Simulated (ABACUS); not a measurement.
TiSi in ABACUS: the effect of functional

Crystal: TiSi.

```
Ti Si
1.0
     1.81618   -2.11762    0.00000
     1.81618    2.11762    0.00000
     0.00000    0.00000    3.80393
Ti Si
1 1
Direct
  0.50000 0.50000 0.00000
  0.00000 0.00000 0.50000
```

The cell comes from a database or a generator and needn't be the stable form of this composition.

Alike in all runs:

```yaml
Program: ABACUS 3.10.1
Task: single point
Potentials_or_basis: SG15 ONCV 1.2 PBE
Cutoff: 1361 eV
Density_cutoff: 5442 eV
Basis: DZP LCAO (the cutoffs set its grid)
k_mesh: 10 × 10 × 7
Occupations: fermi-dirac, width 0.05 eV
Spin: no spin polarisation
```

```tsv
functional	pressure (GPa)
LDA	?
PBE	1.9
PBEsol	-1.4
BLYP	6.9
AM05	-2.0
SCAN	1.1
r2SCAN	0.2
```

Question: What does the run with functional LDA give?

Answer: Pressure -3.8 GPa.

Caveats: the atomic orbitals were generated for these runs and aren't a published set; the basis of atomic orbitals isn't converged, which shifts pressures, moduli and gaps; the potentials were made for another functional, which shifts forces and pressure (some runs).

Time and hardware: 7 timed runs behind this (inputs of 2 atoms) took 4 to 13 s of wall time each (median 4.3 s), on 4 MPI ranks of Intel Xeon 6975P-C (Granite Rapids). For example: AM05 single point, 4 s; SCAN single point, 13 s. Each time covers all that its run computed. The hosts were shared, so the times are rough.
